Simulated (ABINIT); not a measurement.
Si:

```
CELL_PARAMETERS angstrom
0.00000 2.72185 2.72185
2.72185 0.00000 2.72185
2.72185 2.72185 0.00000
ATOMIC_POSITIONS crystal
Si 0.50000 0.50000 0.50000
Si 0.75000 0.75000 0.75000
```

| Quantity | Value |
| --- | --- |
| Program | ABINIT 10.8.3 (patched build) |
| Task | single point |
| Functional | PBE |
| Potentials or basis | JTH PAW PBE v2.0 |
| Cutoff | 408 eV |
| k mesh | 8 × 8 × 8 |
| Occupations | fermi-dirac, width 0.05 eV |
| Spin | no spin polarisation |

On this cell: pressure 1.2 GPa; largest force zero by symmetry; band gap on the k mesh 0.64 eV, indirect (least direct gap 2.57 eV).

The same run follows on a disturbed copy (atoms moved at random, drawn with an rms of 0.05 Å):

```
Si
1.0
     0.00000    2.72185    2.72185
     2.72185    0.00000    2.72185
     2.72185    2.72185    0.00000
Si
2
Direct
  0.50931 0.48936 0.50317
  0.74387 0.75191 0.74386
```

Task: What does the disturbed cell give?

Result: The energy moves by +15.6 meV/atom; pressure 1.4 GPa; largest force 0.902 eV/Å; band gap on the k mesh 0.24 eV, indirect (least direct gap 2.03 eV).

Forces in eV/Å, atoms in the order of the input:
```
Si   0.099 -0.893 -0.084
Si  -0.099  0.893  0.084
```

Stress tensor (GPa, compression positive):
```
 1.50  0.25  2.56
 0.25  1.21 -0.29
 2.56 -0.29  1.50
```

A k mesh can miss the band edges.

Time and hardware: of two timed runs behind this (PBE single point; inputs of 2 atoms), the shorter took 8.3 s of wall time and the longer 55 s, on one thread of Intel Xeon Platinum 8259CL (Skylake/Cascade Lake). Launch command: `abinit run.abi > log 2>&1`. The hosts were shared, so the times are rough.
